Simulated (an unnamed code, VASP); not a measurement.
# ZnPdF6: VASP beside the unnamed code, part 2 of 2

Wanted: the spread between two codes on one cell, functional and k mesh. The cell is taken from a series of runs on this material, whose earlier steps may have relaxed, scaled, displaced or heated it; both programs get it as it stands.

VASP 6.6.1 and the unnamed code.

So far: The starting structure; the unnamed code: single point, HSE06 with D3(BJ); VASP: single point, HSE06 with D3(BJ).

### 3. VASP: single point, HSE06 with D3(BJ) (continued)

Level of this step: HSE06 with D3(BJ); plane waves and PAW (Zn, Pd, F) (VASP).

Numbers of over 12 decimals in the logs are rounded to 6 here.

From OUTCAR (step 3):

```text
ion  position               nearest neighbor table
   1  0.500  0.500  0.500-   4 2.02   7 2.02   5 2.02   8 2.02   3 2.02   6 2.02
   2  0.000  0.000  0.000-   3 1.93   6 1.93   5 1.93   8 1.93   7 1.93   4 1.93
   3  0.242  0.622  0.891-   2 1.93   1 2.02
   4  0.891  0.242  0.622-   2 1.93   1 2.02
   5  0.622  0.891  0.242-   2 1.93   1 2.02
   6  0.758  0.378  0.109-   2 1.93   1 2.02
   7  0.109  0.758  0.378-   2 1.93   1 2.02
   8  0.378  0.109  0.758-   2 1.93   1 2.02

  LATTYP: Found a trigonal (rhomboedric) cell.
 ALAT       =     5.4552317615
 COS(alpha) =     0.5774194055

 Subroutine GETGRP returns: Found  6 space group operations
 (whereof  6 operations were pure point group operations)

The static configuration has the point symmetry S_6 .

 Found      6 irreducible k-points:

   k-points           NKPTS =      6   k-points in BZ     NKDIM =     27   number of bands    NBANDS=     40

   dimension x,y,z NGX =    42 NGY =   42 NGZ =   42
   dimension x,y,z NGXF=    84 NGYF=   84 NGZF=   84

   ENCUT  =  520.0 eV  38.22 Ry    6.18 a.u.  10.14 10.14 10.14*2*pi/ulx,y,z

   NELECT =      64.0000    total number of electrons

 k-points in reciprocal lattice and weights: Automatic mesh
   0.00000000  0.00000000  0.00000000       0.037
   0.33333333  0.00000000  0.00000000       0.222
   0.33333333  0.33333333  0.00000000       0.222
  -0.33333333  0.33333333  0.00000000       0.222
   0.33333333  0.33333333  0.33333333       0.074
  -0.33333333  0.33333333  0.33333333       0.222

  exchange ACFDT corr.  =         0.00000000  see jH, gK, PRB 81, 115126

 average (electrostatic) potential at core
       1 -29.5358       2 -77.7312       3 -71.6042       4 -71.6042       5 -71.6042
       6 -71.6042       7 -71.6042       8 -71.6042

 E-fermi :  -2.8630

 k-point     1 :       0.0000    0.0000    0.0000
  band No.  band energies     occupation
    ...
     28      -4.1708      2.00000
     29      -4.1708      2.00000
     30      -3.5414      2.00000
     31      -3.1190      2.00000
     32      -3.1190      2.00000
     33       1.5808      0.00000
     34       1.5808      0.00000
     35       5.3491      0.00000
     36      11.5089      0.00000
     37      11.6078      0.00000
    ...

 k-point     2 :       0.3333    0.0000    0.0000
  band No.  band energies     occupation
    ...
     28      -4.0051      2.00000
     29      -3.8329      2.00000
     30      -3.4236      2.00000
     31      -3.3832      2.00000
     32      -3.1524      2.00000
     33       1.2280      0.00000
     34       1.3574      0.00000
     35       6.7242      0.00000
     36       9.9499      0.00000
     37      11.9549      0.00000
    ...

 k-point     3 :       0.3333    0.3333    0.0000
  band No.  band energies     occupation
    ...
     28      -4.0631      2.00000
     29      -3.7465      2.00000
     30      -3.4568      2.00000
     31      -3.3133      2.00000
     32      -3.0042      2.00000
     33       0.9304      0.00000
     34       1.5712      0.00000
     35       7.1636      0.00000
     36      10.3756      0.00000
     37      11.6776      0.00000
    ...

 Edisp (eV)   -0.93713

  Total      -1.64212    -1.64212    -2.29460    -0.00002     0.00000     0.00000
  in kB     -26.12520   -26.12520   -36.50574    -0.00035     0.00000     0.00000
  external pressure =      -29.59 kB  Pullay stress =        0.00 kB

  energy-cutoff  :      520.00
  volume of cell :      100.71
      direct lattice vectors                 reciprocal lattice vectors
     2.507569524  1.447745940  4.623384079     0.199396266  0.115121488  0.072097262
    -2.507569524  1.447745940  4.623384079    -0.199396266  0.115121488  0.072097262
     0.000000000 -2.895491880  4.623384079     0.000000000 -0.230242976  0.072097262

 POSITION                                       TOTAL-FORCE (eV/Angst)
 -----------------------------------------------------------------------------------
      0.00000     -0.00000      6.93508         0.000000      0.000000      0.000000
      0.00000      0.00000      0.00000         0.000000      0.000000      0.000000
     -0.95266     -1.33003      8.11777        -0.376720     -0.125882      0.317192
      1.62817     -0.16001      8.11777         0.297377     -0.263308      0.317192
     -0.67551      1.49004      8.11777         0.079343      0.389190      0.317192
      0.95266      1.33003      5.75239         0.376720      0.125882     -0.317192
     -1.62817      0.16001      5.75239        -0.297377      0.263308     -0.317192
      0.67551     -1.49004      5.75239        -0.079343     -0.389190     -0.317192
 -----------------------------------------------------------------------------------
    total drift:                               -0.000064      0.000054      0.000002

  FREE ENERGIE OF THE ION-ELECTRON SYSTEM (eV)
  ---------------------------------------------------
  free  energy   TOTEN  =       -41.8205957280 eV

  energy  without entropy=      -41.8205957280  energy(sigma->0) =      -41.82059573

 total charge
# of ion       s       p       d       tot
------------------------------------------
    1        0.286   0.333   9.951  10.569
    2        0.545   0.861   8.019   9.425
    3        1.748   4.355   0.000   6.103
    4        1.748   4.355   0.000   6.103
    5        1.748   4.355   0.000   6.103
    6        1.748   4.355   0.000   6.103
    7        1.748   4.355   0.000   6.103
    8        1.748   4.355   0.000   6.103
--------------------------------------------------
tot         11.316  27.324  17.970  56.610

[... 3 further parts left out ...]
```

The run ends at a pressure of -2.96 GPa, with forces up to 0.51 eV/Å.

### 4. Side by side

Known differences besides the potentials themselves: exact exchange at q = 0 is treated differently, which shows on coarse meshes; VASP keeps PBE cores, the unnamed code makes them for the functional; fixed occupations in the unnamed code, narrow Gaussian smearing in VASP; the data sets hold 80 valence electrons in the unnamed code (on PAW files that the input asks for by source) and 64 in VASP; the cutoff is 1050 eV in the unnamed code and 520 eV in VASP; VASP takes a coarser grid for exact exchange (PRECFOCK = Fast). Total energies have different zeros and are not compared.

The two programs side by side:

```csv
quantity,unnamed code,VASP,difference
gap on the k mesh (eV),4.017,3.935,+0.083
```

A gap on the mesh is an upper bound, since the band edges may lie between its points.

### 5. Outcome

* difference in gap on the k mesh (single point, HSE06 with D3(BJ)): 0.083 eV

The difference in gap on the k mesh is 0.083 eV (single point, HSE06 with D3(BJ)), at about the 0.08 eV picked in this series as the mark of a large difference. The data sets hold unlike numbers of valence electrons (80 in the unnamed code and 64 in VASP), so part of the differences may come from the potentials. What causes the difference of the single point, HSE06 with D3(BJ) pair stays open here. Such differences can come from data sets, numerical settings and the points named under the comparisons, not from the functional's error against experiment.

Measured cost of the runs behind these results (SCF, HSE06+D3(BJ), ZnPdF6, 8 atoms, k-mesh 3×3×3), on shared hosts:

| program | cutoff | hardware | wall time |
| --- | --- | --- | --- |
| VASP | 520 eV | 1 × NVIDIA H100 80GB HBM3 (shared with other runs) with 1 MPI rank × 3 threads of AMD EPYC 7R13 (Zen 3) | not given |
| unnamed code | 1050 eV | 8 threads of Arm Neoverse V2 | 30 s |

[Lines on the potential files, build, host, timing and source positions are cut from VASP's logs without a mark.]

[Logs are printed without paths, hosts, clocks, repeated set-up lines and the standing remarks that a program may print on its own settings, such as how far it seeks lower states.]

[Hosts, paths, dates, database ids (printed as entryN), source tags and the programs' standing remarks are cut or masked in the printed files.]

[VASP runs that did not converge can be left out without a line of their own.]
